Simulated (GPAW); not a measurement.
GaP:

```
Ga P
1.0
     3.84172    0.00000    0.00000
    -1.92086    3.32703    0.00000
     0.00000    0.00000    6.33293
Ga P
2 2
Direct
  0.33333 0.66667 0.00005
  0.66667 0.33333 0.50005
  0.33333 0.66667 0.37395
  0.66667 0.33333 0.87395
```

Measurements of this composition are mostly on another form, of space group No. 216.

| Quantity | Value |
| --- | --- |
| Program | GPAW 26.7.0 |
| Task | relaxation of cell and atoms |
| Functional | PBEint |
| Potentials or basis | PAW data sets generated in the run's folder for this functional |
| Cutoff | 600 eV |
| Basis | pw |
| k mesh | 6 × 6 × 3 |
| Occupations | fermi-dirac, width 0.05 eV |
| Spin | no spin polarisation |

At the start: pressure 2.6 GPa; volume 20.24 Å³/atom.

Problem. Where does the relaxation end?

Solution. Over 4 steps the energy falls by 4.6 meV/atom and the volume is 20.82 Å³/atom (+2.9 %); space group P6_3mc (No. 186, to 0.05 Å).

The path:
```
step  energy change (eV)  largest force (eV/Å)  pressure (GPa)  volume (Å³)
   1              0.0000                0.0109            2.56        80.94
   2             -0.0042                0.0054            2.23        81.23
   3             -0.0183                0.0206            0.08        83.19
   4             -0.0184                0.0151            0.01        83.27
```

Final structure:
```yaml
crystal:
  lattice:
    - [3.87897, 0.00000, 0.00000]
    - [-1.93948, 3.35929, 0.00000]
    - [0.00000, 0.00000, 6.39031]
  atoms:
    - { symbol: Ga, position: [0.33333, 0.66667, 0.00013] }
    - { symbol: Ga, position: [0.66667, 0.33333, 0.50013] }
    - { symbol: P, position: [0.33333, 0.66667, 0.37387] }
    - { symbol: P, position: [0.66667, 0.33333, 0.87387] }
```

Caveat: the data sets keep Ga 3d, Li 1s and Be 1s frozen, and some such compounds lay over 1.5 % in volume off other programs; the real-space grid changes only in steps as the cell moves; an odd mesh through Γ misses points on the zone boundary, where band edges often lie.

Time and hardware: the PBEint cell relaxation behind this (4 atoms in its input) needed 54 s of wall time on one thread of AMD EPYC 7R13 (Zen 3). The host was shared with other jobs.
